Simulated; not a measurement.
# SiO2 (P6_422): settings compared, part 2 of 2

## Step 3: Relaxation of cell and atoms, r2SCAN

Contents of input.yaml:

```yaml
crystal:
  lattice:
    - [5.0605222284, 0.0, 0.0]
    - [-2.5302611142, 4.3825408062, 0.0]
    - [0.0, 0.0, 5.54135331]
  atoms:
    - { symbol: Si, position: [0.5, 0.0, 0.0] }
    - { symbol: Si, position: [0.5, 0.5, 0.6666666667] }
    - { symbol: Si, position: [0.0, 0.5, 0.3333333333] }
    - { symbol: O, position: [0.20860537, 0.79139463, 0.1666666667] }
    - { symbol: O, position: [0.20860537, 0.41721074, 0.5] }
    - { symbol: O, position: [0.41721074, 0.20860537, 0.8333333333] }
    - { symbol: O, position: [0.79139463, 0.20860537, 0.1666666667] }
    - { symbol: O, position: [0.79139463, 0.58278926, 0.5] }
    - { symbol: O, position: [0.58278926, 0.79139463, 0.8333333333] }
hamiltonian:
  xc: r2scan
  pseudopotentials: { kind: paw }
kpoints:
  mp_grid: { grid: [6, 6, 5] }
scf:
  occupations: { method: fermi_dirac, width: 0.05 }
output:
  forces: true
  stress: true
  eigenvalues: true
relax:
  f_tol: 0.01
  max_steps: 40
  cell: { stress_tol: 0.05 }
```

Potentials or basis: built-in PAW.

On the command line:

```sh
$ dft run input.yaml --threads 4 --pin off --max-ram 11264MiB --backend cpu --events-out ev --progress --plain --runs-dir out
```

What it wrote:

```text
Warning: RAYON_NUM_THREADS=4 ignored (pool sized by the plan → 4); use --threads N
Engine: dft, aarch64-unknown-linux-gnu
Pseudopotentials: kind: paw
Pseudopotential: Si, paw, valence charge 4, recommended cutoff 500 eV (meta_gga), Si.paw
Pseudopotential: O, paw, valence charge 6, recommended cutoff 500 eV (meta_gga), O.paw
Functional definition: r2SCAN
  parameter k0 = 0.174
  parameter k1 = 0.065
  parameter a1 = 4.9479
  exchange = r2scan_x(k0 = k0, k1 = k1, a1 = a1)
  correlation = r2scan_c
Crystal: 9 atoms, lattice volume = 122.896 Å³
Basis set: ecut = 500 eV, 3147 PW (Γ), exchange–correlation on 160×160×180 points (64 copies of the dense FFT grid, shifted against one another)
Bands: 33, of which v1, the nominal top of the filled ones, is band 24 counted from 1 (23 counted from 0)
Symmetry: 12 space group operations
Space group: P6422 (ITA 181), of the structure as read, at distance tolerance 5.0e-5 Å
k-points: 21 of 180 (time reversal used)
Non-local potential: Si, projectors of the file, l = 0: 2, l = 1: 2, l = 2: 2
Non-local potential: O, projectors of the file, l = 0: 2, l = 1: 2, l = 2: 1
PAW form: soft (Blöchl's): semilocal exchange-correlation on the pseudo side does not see the compensation charge
PAW frozen core: Si, regenerated for the run's functional (the file was generated under x = pbe(κ = 0.804, μ = 0.2195149727645171), c = pbe(β = 0.06672455060314922))
PAW frozen core: O, regenerated for the run's functional (the file was generated under x = pbe(κ = 0.804, μ = 0.2195149727645171), c = pbe(β = 0.06672455060314922))
PAW one-centre angular grid: Si, 302 points (default); XC on 160 Gauss nodes
PAW one-centre angular grid: O, 302 points (default); XC on 160 Gauss nodes
Initial density: superposition of atomic densities (neutral atoms: chi_scale 0, normalization atom), corrected by the library's trained network
Initial wavefunctions: pseudopotential atomic-orbital guess
[... 72 lines left out ...]
  E_aug_tail   = 0.006285  (compensation charges beyond the density's cutoff)
  E_vtau       = 50.081215  (kinetic-family band-sum trace: ∫τ·v_τ [+ j·A + Jᵃ·Aᵃ] dr)
  E_ewald      = -1760.530728
  E_core_change = -0.420944  (= ΣΔE_core)
  E_smearing   = -0.000000  (= −TS)
  E_closure    = -0.000000  (closes the sum)
  Σ components = -5340.197087   (vs F -5340.197087, Δ=0.00e0)
--- Forces (eV/Å), atoms counted from 1 ---
  atom   1  Si     0.00000000    -0.00000000     0.00000000
  atom   2  Si     0.00000000     0.00000000    -0.00000000
  atom   3  Si    -0.00000000    -0.00000000     0.00000000
  atom   4  O      0.00114104    -0.00065878    -0.00000000
  atom   5  O      0.00000000     0.00131756     0.00000000
  atom   6  O      0.00114104     0.00065878     0.00000000
  atom   7  O     -0.00114104     0.00065878    -0.00000000
  atom   8  O     -0.00000000    -0.00131756    -0.00000000
  atom   9  O     -0.00114104    -0.00065878     0.00000000
  max |Σ_I F_I| component: 1.43e-17 eV/Å
--- Stress (GPa, compression-positive) ---
       -0.030404       0.000000      -0.000000
       -0.000000      -0.030404      -0.000000
       -0.000000      -0.000000      -0.029813
  P = ⅓ Tr σ = -0.0302 GPa (-0.302 kbar)
--- Band table (eV; the first three rows and the last of 21) ---
  k-point 0: bands = ["-18.9990", "-17.5511", "-17.5511", "-16.9696", "-16.9281", "-16.9281", "-7.2322", "-7.2322", "-4.3991", "-4.1166", "-4.0155", "-4.0155", "-1.5468", "-1.5043", "-1.5043", "-1.1922", "-0.3506", "-0.3379", "-0.3379", "0.3957", "0.3957", "0.9430", "0.9430", "1.2123", "7.7000", "11.1511", "11.1511", "11.4873", "11.4873", "12.5110", "13.3888", "14.6469", "15.4724"]
  k-point 1: bands = ["-18.9266", "-17.9818", "-17.1765", "-16.9653", "-16.9326", "-16.9273", "-7.9487", "-6.3481", "-4.4441", "-4.3276", "-4.2711", "-3.6357", "-1.5721", "-1.4694", "-1.3348", "-1.0816", "-0.5269", "-0.4156", "-0.3484", "-0.1222", "0.5347", "0.8288", "1.2564", "1.2785", "8.0667", "10.9360", "10.9598", "11.4025", "11.9547", "12.7714", "13.2462", "14.3994", "15.1607"]
  k-point 2: bands = ["-18.7163", "-18.3891", "-16.9544", "-16.9526", "-16.9420", "-16.9278", "-8.3541", "-5.4601", "-4.7309", "-4.5137", "-4.4957", "-3.3485", "-1.4642", "-1.3310", "-1.1951", "-0.8327", "-0.8063", "-0.6030", "-0.5855", "-0.4193", "0.2738", "1.0751", "1.3560", "1.4068", "9.0027", "10.1325", "10.7054", "11.8017", "12.5595", "12.5821", "13.4650", "14.3403", "14.3554"]
  k-point 20: bands = ["-18.4961", "-17.9556", "-17.7577", "-16.9781", "-16.9602", "-16.9501", "-6.9177", "-6.3722", "-5.5413", "-4.1078", "-3.7888", "-3.7852", "-1.8963", "-1.5442", "-1.4970", "-0.7536", "-0.6590", "-0.6190", "0.1583", "0.3573", "0.4341", "0.6229", "0.6762", "0.9026", "10.9931", "11.1153", "11.7233", "11.7737", "12.2854", "12.5743", "12.7006", "13.1982", "13.5436"]
--- Relaxed structure (4 steps of the walk, 4 accepted, 1 SCFs on fresh bases) ---
  F+E_penalty+E_count = -5340.19708743 eV   max|allowed force component| = 1.318e-3 eV/Å   (the final SCF, on the basis selected at the relaxed cell)
  cell:  # Å, volume = 122.8489 Å³
    - [5.059677817949366, 0.0, -1.225190040089721e-35]
    - [-2.529838908974683, 4.381809525308767, 2.5370328000943566e-34]
    - [-1.3416028183685506e-35, 3.1304065761932845e-34, 5.54108504974582]
  atoms:
    - { symbol: Si, position: [0.5, 6.871978686620515e-21, 2.5744880245150343e-36] }
    - { symbol: Si, position: [0.5, 0.5, 0.6666666666666665] }
    - { symbol: Si, position: [-1.1022973252471078e-35, 0.5, 0.33333333333333326] }
    - { symbol: O, position: [0.2082503216331123, 0.7917496783668879, 0.16666666666666663] }
    - { symbol: O, position: [0.20825032163311225, 0.4165006432662245, 0.49999999999999994] }
    - { symbol: O, position: [0.4165006432662245, 0.20825032163311225, 0.8333333333333333] }
    - { symbol: O, position: [0.7917496783668878, 0.20825032163311225, 0.16666666666666663] }
    - { symbol: O, position: [0.7917496783668878, 0.5834993567337755, 0.49999999999999994] }
    - { symbol: O, position: [0.5834993567337756, 0.7917496783668879, 0.8333333333333333] }
```

Wall time 17 s (4 threads of Arm Neoverse V2, shared host); peak memory 0.67 GiB.

What came out:

```
Free energy                            : -5340.1971 eV
Relaxed volume                         : 13.65 Å³/atom
Relaxed cell                           : a = 5.060 Å, b = 5.060 Å, c = 5.541 Å, α = 90.00°, β = 90.00°, γ = 120.00°
Space group after relaxing (to 0.05 Å) : P6_422 (No. 181)
Energy gained by relaxing              : 0.0 meV/atom
Ionic steps                            : 5
Pressure after relaxing                : 0.0 GPa
Band gap on the k mesh                 : 6.29 eV, indirect (least direct gap 6.49 eV)
```

The path:
```csv
step,energy change (eV),largest force (eV/Å),volume (Å³)
1,0.0000,0.0308,122.90
2,-0.0001,0.0253,122.90
3,-0.0003,0.0008,122.78
4,-0.0003,0.0013,122.85
5,-0.0003,0.0013,122.85
```

Final structure:
```cif
data_structure
_symmetry_space_group_name_H-M 'P 1'
_symmetry_Int_Tables_number 1
_cell_length_a 5.0597
_cell_length_b 5.0597
_cell_length_c 5.5411
_cell_angle_alpha 90.000
_cell_angle_beta 90.000
_cell_angle_gamma 120.000
_cell_volume 122.85
loop_
_atom_site_label
_atom_site_type_symbol
_atom_site_fract_x
_atom_site_fract_y
_atom_site_fract_z
_atom_site_occupancy
Si1 Si 0.50000 0.00000 0.00000 1
Si2 Si 0.50000 0.50000 0.66667 1
Si3 Si 0.00000 0.50000 0.33333 1
O1 O 0.20825 0.79175 0.16667 1
O2 O 0.20825 0.41650 0.50000 1
O3 O 0.41650 0.20825 0.83333 1
O4 O 0.79175 0.20825 0.16667 1
O5 O 0.79175 0.58350 0.50000 1
O6 O 0.58350 0.79175 0.83333 1
```

Caveat: odd divisions of the mesh miss points on the zone boundary, where band edges often lie, so the gap on the mesh can be too wide; the plane-wave basis is chosen anew once the cell has moved, so the energies of steps on either side of that aren't comparable; the PAW data sets come from PBE, with cores solved anew for the run's functional, which leaves a small shift of forces and pressure.
